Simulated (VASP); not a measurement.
# AlAs (F-43m) in VASP: notebook

One crystal, AlAs, is run at these levels: PBEsol; tasks: single point.

Program: VASP 6.6.1. These are calculated values, not measurements. Logs are shortened: lines on timing, memory, paths and dates and some standing lists are left out, and cuts for length are marked.

**1. Starting point**

It takes space group F-43m (No. 216, cubic). The conventional cell has a = 5.661 Å, b = 5.661 Å, c = 5.661 Å, α = 90.00°, β = 90.00°, γ = 90.00°. As (site symmetry -43m) is surrounded by 4 Al at 2.45 Å. Al (site symmetry -43m) has 4 As at 2.45 Å as nearest neighbours.

**2. Single point, PBEsol**

INCAR reads:

```
SYSTEM = AlAs
ALGO = Normal
EDIFF = 1E-7
ENCUT = 520
GGA = PS
ISIF = 2
ISMEAR = 0
LASPH = .TRUE.
LCHARG = .TRUE.
LELF = .TRUE.
LREAL = .FALSE.
LVHAR = .TRUE.
LWAVE = .FALSE.
NELM = 100
PREC = Accurate
SIGMA = 0.1
```

KPOINTS reads:

```
k-points
0
G
  8 8 8
  0 0 0
```

POSCAR reads:

```
AlAs
1.0
    0.0000000000      2.8304000000      2.8304000000
    2.8304000000      0.0000000000      2.8304000000
    2.8304000000      2.8304000000      0.0000000000
As Al
1 1
Direct
    0.7500000000      0.7500000000      0.7500000000
    0.0000000000      0.0000000000      0.0000000000
```

Potentials or basis: VASP PAW PBE potentials, release 54 (As, Al).

Launch:

```sh
> cat potpaw_PBE.54/As/POTCAR potpaw_PBE.54/Al/POTCAR > POTCAR
> mpirun -np 1 vasp_std > vasp.out
```

OUTCAR:

```text
SYSTEM = AlAs
   EDIFF = 1E-7
   ENCUT = 520
   GGA = PS
   ISIF = 2
   ISMEAR = 0
   LASPH = .TRUE.
   LREAL = .FALSE.
   NELM = 100
   PREC = Accurate

 ion  position               nearest neighbor table
   1  0.750  0.750  0.750-   2 2.45   2 2.45   2 2.45   2 2.45
   2  0.000  0.000  0.000-   1 2.45   1 2.45   1 2.45   1 2.45

  LATTYP: Found a face centered cubic cell.
 ALAT       =     5.6608000000

  Lattice vectors:

 A1 = (   0.0000000000,   2.8304000000,   2.8304000000)
 A2 = (   2.8304000000,   0.0000000000,   2.8304000000)
 A3 = (   2.8304000000,   2.8304000000,   0.0000000000)

Analysis of symmetry for initial positions (statically):
=====================================================================
 Subroutine PRICEL returns:
 Original cell was already a primitive cell.

 Routine SETGRP: Setting up the symmetry group for a
 face centered cubic supercell.

 Subroutine GETGRP returns: Found 24 space group operations
 (whereof 24 operations were pure point group operations)
 out of a pool of 48 trial point group operations.

The static configuration has the point symmetry T_d .

Analysis of symmetry for dynamics (positions and initial velocities):
=====================================================================
 Subroutine PRICEL returns:
 Original cell was already a primitive cell.

 Routine SETGRP: Setting up the symmetry group for a
 face centered cubic supercell.

 Subroutine GETGRP returns: Found 24 space group operations
 (whereof 24 operations were pure point group operations)
 out of a pool of 48 trial point group operations.

The dynamic configuration has the point symmetry T_d .

 Subroutine INISYM returns: Found 24 space group operations
 (whereof 24 operations are pure point group operations),
 and found     1 'primitive' translations

----------------------------------------------------------------------------------------

                                     Primitive cell

  volume of cell :      45.3496

  direct lattice vectors                    reciprocal lattice vectors
     0.000000000  2.830400000  2.830400000    -0.176653477  0.176653477  0.176653477
     2.830400000  0.000000000  2.830400000     0.176653477 -0.176653477  0.176653477
     2.830400000  2.830400000  0.000000000     0.176653477  0.176653477 -0.176653477

  length of vectors
     4.002790067  4.002790067  4.002790067     0.305972797  0.305972797  0.305972797

  position of ions in fractional coordinates (direct lattice)
     0.750000000  0.750000000  0.750000000
     0.000000000  0.000000000  0.000000000

  ion indices of the primitive-cell ions
   primitive index   ion index
                 1           1
                 2           2

----------------------------------------------------------------------------------------

 KPOINTS: k-points

Automatic generation of k-mesh.
 Grid dimensions read from file:
 generate k-points for:    8    8    8

 Generating k-lattice:

  Cartesian coordinates                     Fractional coordinates (reciprocal lattice)
    -0.022081685  0.022081685  0.022081685     0.125000000  0.000000000  0.000000000
     0.022081685 -0.022081685  0.022081685     0.000000000  0.125000000  0.000000000
     0.022081685  0.022081685 -0.022081685     0.000000000  0.000000000  0.125000000

  Length of vectors
     0.038246600  0.038246600  0.038246600

  Shift w.r.t. Gamma in fractional coordinates (k-lattice)
     0.000000000  0.000000000  0.000000000

 Subroutine IBZKPT returns following result:
 ===========================================

 Found     29 irreducible k-points:

 Following reciprocal coordinates:
            Coordinates               Weight
  0.000000  0.000000  0.000000      1.000000
  0.125000  0.000000  0.000000      8.000000
  0.250000  0.000000  0.000000      8.000000
  0.375000  0.000000  0.000000      8.000000
  0.500000  0.000000  0.000000      4.000000
  0.125000  0.125000  0.000000      6.000000
[... 16 lines left out ...]
  0.500000  0.250000  0.125000     48.000000
 -0.375000  0.250000  0.125000     24.000000
 [... further k-points ...]
   k-points           NKPTS =     29   k-points in BZ     NKDIM =     29   number of bands    NBANDS=      8
   number of dos      NEDOS =    301   number of ions     NIONS =      2
   total plane-waves  NPLWV =  27000
   dimension x,y,z NGX =    30 NGY =   30 NGZ =   30
   dimension x,y,z NGXF=    60 NGYF=   60 NGZF=   60
   ions per type =               1   1
   NGX,Y,Z   is equivalent  to a cutoff of  12.46, 12.46, 12.46 a.u.
   NGXF,Y,Z  is equivalent  to a cutoff of  24.92, 24.92, 24.92 a.u.
 SYSTEM =  AlAs
   PREC   = accura    normal or accurate (medium, high low for compatibility)
   ISTART =      0    job   : 0-new  1-cont  2-samecut
   ICHARG =      2    charge: 1-file 2-atom 10-const
   ISPIN  =      1    spin polarized calculation?
   LNONCOLLINEAR =      F non collinear calculations
   LSORBIT =      F    spin-orbit coupling
   LASPH  =      T    aspherical Exc in radial PAW
   ENCUT  =  520.0 eV  38.22 Ry    6.18 a.u.   7.44  7.44  7.44*2*pi/ulx,y,z
   NELM   =    100;   NELMIN=  2; NELMDL= -5     # of ELM steps
   EDIFF  = 0.1E-06   stopping-criterion for ELM
   LREAL  =      F    real-space projection
   EDIFFG = 0.1E-05   stopping-criterion for IOM
   NSW    =      0    number of steps for IOM
   IBRION =     -1    ionic relax: 0-MD 1-quasi-New 2-CG
   NFREE  =      0    steps in history (QN), initial steepest desc. (CG)
   ISIF   =      2    stress and relaxation
   ISYM   =      2    0-nonsym 1-usesym 2-fastsym
   POTIM  = 0.5000    time-step for ionic-motion
   TEBEG  =    0.0;   TEEND  =   0.0 temperature during run
   PSTRESS=    0.0 pullay stress
   NELECT =       8.0000    total number of electrons
   NUPDOWN=      -1.0000    fix difference up-down
   EMIN   =  10.00;   EMAX   =-10.00  energy-range for DOS
   EFERMI =   0.00;   METHOD = LEGACY
   ISMEAR =     0;   SIGMA  =   0.10  broadening in eV -4-tet -1-fermi 0-gaus
   EFERMI_NEDOS =   21; number of points for ismear=-14 and -15
   IALGO  =     38    algorithm
   IMIX   =      4    mixing-type and parameters
     AMIX     =   0.40;   BMIX     =  1.00
     AMIX_MAG =   1.60;   BMIX_MAG =  1.00
  volume/ion in A,a.u.               =      22.67       153.02
  Fermi-wavevector in a.u.,A,eV,Ry     =   0.918150  1.735052 11.469706  0.843000
  Thomas-Fermi vector in A             =   2.043199
   LORBIT       =      0    0 simple, 1 ext, 2 COOP (PROOUT), +10 PAW based schemes
   GGA     = PS    functional components
   LHFCALC =     F    Hartree Fock is set to
   AEXX    =    0.0000 exact exchange contribution
   IVDW    =     0    specifies the selected vdW correction
   LEPSILON=     F    determine dielectric tensor
   LRPA    =     F    only Hartree local field effects (RPA)
 non-spin polarized calculation
 Gauss-broadening in eV      SIGMA  =   0.10
  energy-cutoff  :      520.00
  volume of cell :       45.35
 maximum number of plane-waves:      1243
 NGX is ok and might be reduce to    30
   NGX = 15   NGY = 15   NGZ = 15

 number of electron       8.0000000 magnetization

 Free energy of the ion-electron system (eV)
  ---------------------------------------------------
  ext. energy  EPLUGINS =         0.00000000
  ---------------------------------------------------
  free energy    TOTEN  =       -10.06357291 eV

  energy without entropy =      -10.06357291  energy(sigma->0) =      -10.06357291

 E-fermi :   4.2195     XC(G=0):  -9.1955

 val. band max:        3.8020399441   @ k =   0.0000   0.0000   0.0000
 cond. band min:       5.1210575726   @ k =   0.5000   0.5000   0.0000
 fundamental gap:      1.3190176285
 Fermi energy:         4.2194854228

 k-point     1 :       0.0000    0.0000    0.0000
  band No.  band energies     occupation
      1      -8.0850      2.00000
      2       3.8020      2.00000
      3       3.8020      2.00000
      4       3.8020      2.00000
      5       5.7819      0.00000
      6       8.0651      0.00000
      7       8.0651      0.00000
      8       8.0651      0.00000

 k-point     2 :       0.1250    0.0000    0.0000
  band No.  band energies     occupation
      1      -7.9315      2.00000
      2       2.3583      2.00000
      3       3.6403      2.00000
      4       3.6403      2.00000
      5       6.5416      0.00000
      6       8.3476      0.00000
      7       8.3476      0.00000
      8       8.4550      0.00000

 k-point     3 :       0.2500    0.0000    0.0000
  band No.  band energies     occupation
      1      -7.5054      2.00000
      2       0.3922      2.00000
      3       3.3220      2.00000
      4       3.3220      2.00000
      5       6.3608      0.00000
      6       8.6820      0.00000
      7       8.6820      0.00000
      8      10.1822      0.00000

 k-point     4 :       0.3750    0.0000    0.0000
  band No.  band energies     occupation
      1      -6.9532      2.00000
      2      -1.1621      2.00000
      3       3.0683      2.00000
      4       3.0683      2.00000
      5       6.0136      0.00000
      6       8.5544      0.00000
      7       8.5544      0.00000
      8      11.3699      0.00000

 k-point     5 :       0.5000    0.0000    0.0000
  band No.  band energies     occupation
      1      -6.6575      2.00000
      2      -1.8011      2.00000
      3       2.9762      2.00000
      4       2.9762      2.00000
      5       5.8832      0.00000
      6       8.4334      0.00000
      7       8.4334      0.00000
      8      11.3797      0.00000
[... 177 lines left out ...]
 k-point    22 :       0.3750    0.2500    0.1250
  band No.  band energies     occupation
      1      -7.1488      2.00000
      2       0.0204      2.00000
      3       1.8279      2.00000
      4       2.8195      2.00000
      5       7.3325      0.00000
      6       8.0360      0.00000
      7       9.0258      0.00000
      8      10.2973      0.00000

 k-point    23 :       0.5000    0.2500    0.1250
  band No.  band energies     occupation
      1      -6.6518      2.00000
      2      -0.9970      2.00000
      3       1.2370      2.00000
      4       2.4327      2.00000
      5       7.4191      0.00000
      6       8.1975      0.00000
      7       9.5281      0.00000
      8      10.6228      0.00000

 k-point    24 :      -0.3750    0.2500    0.1250
  band No.  band energies     occupation
      1      -6.3944      2.00000
      2      -1.4806      2.00000
      3       1.0854      2.00000
      4       2.2471      2.00000
      5       7.4132      0.00000
      6       7.9667      0.00000
      7      10.4456      0.00000
      8      11.3766      0.00000

 [... further k-points ...]

------------------------ aborting loop because EDIFF is reached ----------------------------------------

  FORCE on cell =-STRESS in cart. coord.  units (eV):
  Direction    XX          YY          ZZ          XY          YZ          ZX
  --------------------------------------------------------------------------------------
  -------------------------------------------------------------------------------------
  Total        0.2324034      0.2324034      0.2324034      0.0000000      0.0000000     -0.0000000
  in kB        8.2106893      8.2106893      8.2106893      0.0000000      0.0000000     -0.0000000
  external PRESSURE =       8.2106893 kB  Pullay stress =       0.0000000 kB

 VOLUME and BASIS-vectors are now :
 -----------------------------------------------------------------------------
  energy-cutoff  :      520.00
  volume of cell :       45.35
      direct lattice vectors                 reciprocal lattice vectors
     0.000000000  2.830400000  2.830400000    -0.176653477  0.176653477  0.176653477
     2.830400000  0.000000000  2.830400000     0.176653477 -0.176653477  0.176653477
     2.830400000  2.830400000  0.000000000     0.176653477  0.176653477 -0.176653477

 POSITION                                       TOTAL-FORCE (eV/Angst)
 -----------------------------------------------------------------------------------
      4.24560      4.24560      4.24560        -0.000000     -0.000000     -0.000000
      0.00000      0.00000      0.00000         0.000000      0.000000      0.000000
 -----------------------------------------------------------------------------------
    total drift:                                0.000000      0.000000      0.000000

  FREE ENERGIE OF THE ION-ELECTRON SYSTEM (eV)
  ---------------------------------------------------
  free  energy   TOTEN  =       -10.0635729053 eV

  energy  without entropy=      -10.0635729053  energy(sigma->0) =      -10.06357291
```

Wall time 8.6 s (1 thread of Intel Xeon 6975P-C (Granite Rapids), shared host); peak memory 0.15 GiB.

Results:

* Free energy: -10.0636 eV
* Pressure: 0.8 GPa
* Band gap on the k mesh: 1.32 eV, indirect (least direct gap 1.98 eV)

Caveat: the PAW data sets were made with another functional, which shifts forces and pressure a little. Expect the measured gap to be larger: semilocal functionals such as PBEsol lack the derivative discontinuity.

**3. Single point, PBEsol**

run.py reads:

```python
from ase.calculators.vasp import Vasp
from ase.dft.bandgap import bandgap
from ase.io import read

atoms = read('AlAs.cif', primitive_cell=True, subtrans_included=False)
calc = Vasp(
    directory='calc',
    xc='pbesol',
    pp='PBE',
    setups='recommended',
    pp_version='54',
    prec='Accurate',
    encut=520,
    ediff=1e-07,
    ismear=0,
    sigma=0.1,
    lreal=False,
    lasph=True,
    nelm=80,
    algo='Normal',
    isif=2,
    lwave=False,
    lcharg=False,
    kpts=[8, 8, 8],
    gamma=True,
    nbands=11,
)
atoms.calc = calc

print('energy (eV):', atoms.get_potential_energy())
print('free energy (eV):', atoms.get_potential_energy(force_consistent=True))
print('forces (eV/A):')
print(atoms.get_forces())
print('stress (eV/A^3, Voigt):', atoms.get_stress())
print('Fermi level (eV):', calc.get_fermi_level())
gap, top, bottom = bandgap(calc)
print('band gap (eV):', gap, 'from (spin, k, band)', top, 'to', bottom)
```

AlAs.cif reads:

```cif
data_AlAs
_cell_length_a 5.66080000
_cell_length_b 5.66080000
_cell_length_c 5.66080000
_cell_angle_alpha 90.00000000
_cell_angle_beta 90.00000000
_cell_angle_gamma 90.00000000
_space_group_name_H-M_alt 'F-43m'
_space_group_name_Hall 'F -4 2 3'
_space_group_IT_number 216
loop_
_space_group_symop_operation_xyz
'x,y,z'
'y,-x,-z'
'-x,-y,z'
'-y,x,-z'
'x,-y,-z'
'y,x,z'
'-x,y,-z'
'-y,-x,z'
'z,x,y'
'-z,y,-x'
'z,-x,-y'
'-z,-y,x'
'-z,x,-y'
'z,y,x'
'-z,-x,y'
'z,-y,-x'
'y,z,x'
'-x,-z,y'
'-y,z,-x'
'x,-z,-y'
'-y,-z,x'
'x,z,y'
'y,-z,-x'
'-x,z,-y'
'x,y+1/2,z+1/2'
'y,-x+1/2,-z+1/2'
'-x,-y+1/2,z+1/2'
'-y,x+1/2,-z+1/2'
'x,-y+1/2,-z+1/2'
'y,x+1/2,z+1/2'
'-x,y+1/2,-z+1/2'
'-y,-x+1/2,z+1/2'
'z,x+1/2,y+1/2'
'-z,y+1/2,-x+1/2'
'z,-x+1/2,-y+1/2'
'-z,-y+1/2,x+1/2'
'-z,x+1/2,-y+1/2'
'z,y+1/2,x+1/2'
'-z,-x+1/2,y+1/2'
'z,-y+1/2,-x+1/2'
'y,z+1/2,x+1/2'
'-x,-z+1/2,y+1/2'
'-y,z+1/2,-x+1/2'
'x,-z+1/2,-y+1/2'
'-y,-z+1/2,x+1/2'
'x,z+1/2,y+1/2'
'y,-z+1/2,-x+1/2'
'-x,z+1/2,-y+1/2'
'x+1/2,y,z+1/2'
'y+1/2,-x,-z+1/2'
'-x+1/2,-y,z+1/2'
'-y+1/2,x,-z+1/2'
'x+1/2,-y,-z+1/2'
'y+1/2,x,z+1/2'
'-x+1/2,y,-z+1/2'
'-y+1/2,-x,z+1/2'
'z+1/2,x,y+1/2'
'-z+1/2,y,-x+1/2'
'z+1/2,-x,-y+1/2'
'-z+1/2,-y,x+1/2'
'-z+1/2,x,-y+1/2'
'z+1/2,y,x+1/2'
'-z+1/2,-x,y+1/2'
'z+1/2,-y,-x+1/2'
'y+1/2,z,x+1/2'
'-x+1/2,-z,y+1/2'
'-y+1/2,z,-x+1/2'
'x+1/2,-z,-y+1/2'
'-y+1/2,-z,x+1/2'
'x+1/2,z,y+1/2'
'y+1/2,-z,-x+1/2'
'-x+1/2,z,-y+1/2'
'x+1/2,y+1/2,z'
'y+1/2,-x+1/2,-z'
'-x+1/2,-y+1/2,z'
'-y+1/2,x+1/2,-z'
'x+1/2,-y+1/2,-z'
'y+1/2,x+1/2,z'
'-x+1/2,y+1/2,-z'
'-y+1/2,-x+1/2,z'
'z+1/2,x+1/2,y'
'-z+1/2,y+1/2,-x'
'z+1/2,-x+1/2,-y'
'-z+1/2,-y+1/2,x'
'-z+1/2,x+1/2,-y'
'z+1/2,y+1/2,x'
'-z+1/2,-x+1/2,y'
'z+1/2,-y+1/2,-x'
'y+1/2,z+1/2,x'
'-x+1/2,-z+1/2,y'
'-y+1/2,z+1/2,-x'
'x+1/2,-z+1/2,-y'
'-y+1/2,-z+1/2,x'
'x+1/2,z+1/2,y'
'y+1/2,-z+1/2,-x'
'-x+1/2,z+1/2,-y'
loop_
_atom_site_label
_atom_site_type_symbol
_atom_site_symmetry_multiplicity
_atom_site_Wyckoff_symbol
_atom_site_fract_x
_atom_site_fract_y
_atom_site_fract_z
_atom_site_occupancy
As1 As 4 c 0.2500000000 0.2500000000 0.2500000000 1
Al1 Al 4 a 0.0000000000 0.0000000000 0.0000000000 1
```

Potentials or basis: VASP PAW PBE potentials, release 54 (As, Al).

Launch:

```sh
> python run.py
```

It took 11 s on 1 thread of Intel Xeon 6975P-C (Granite Rapids), shared host; peak memory 0.15 GiB.

Results (log left out):

* Free energy: -10.0636 eV
* Pressure: 0.8 GPa
* Band gap on the k mesh: 1.32 eV, indirect (least direct gap 1.98 eV)

Levels at points of the mesh, in eV from the valence-band top:
| k point | band 1 | band 2 | band 3 | band 4 | band 5 | band 6 | band 7 | band 8 | band 9 |
| --- | --- | --- | --- | --- | --- | --- | --- | --- | --- |
| (0.00, 0.00, 0.00) | -11.89 | 0.00 | 0.00 | 0.00 | 1.98 | 4.26 | 4.26 | 4.26 | 8.71 |
| (0.50, 0.00, 0.00) | -10.46 | -5.60 | -0.83 | -0.83 | 2.08 | 4.63 | 4.63 | 7.58 | 11.06 |
| (0.50, 0.50, 0.00) | -9.91 | -5.44 | -2.19 | -2.19 | 1.32 | 2.22 | 10.28 | 10.28 | 11.67 |

Caveat: the PAW data sets were made with another functional, which shifts forces and pressure a little. A hybrid or GW would open this gap; PBEsol tends to underestimate it.

**4. The reference run**

An earlier run on the cell as given: functional PBE; potentials or basis VASP PAW PBE potentials, release 64 (As, Al); cutoff 520 eV; k mesh 8 × 8 × 8; occupations fermi-dirac, width 0.05 eV; no spin polarisation.

- Pressure: 2.8 GPa
- Band gap on the k mesh: 1.43 eV, indirect (least direct gap 2.06 eV)
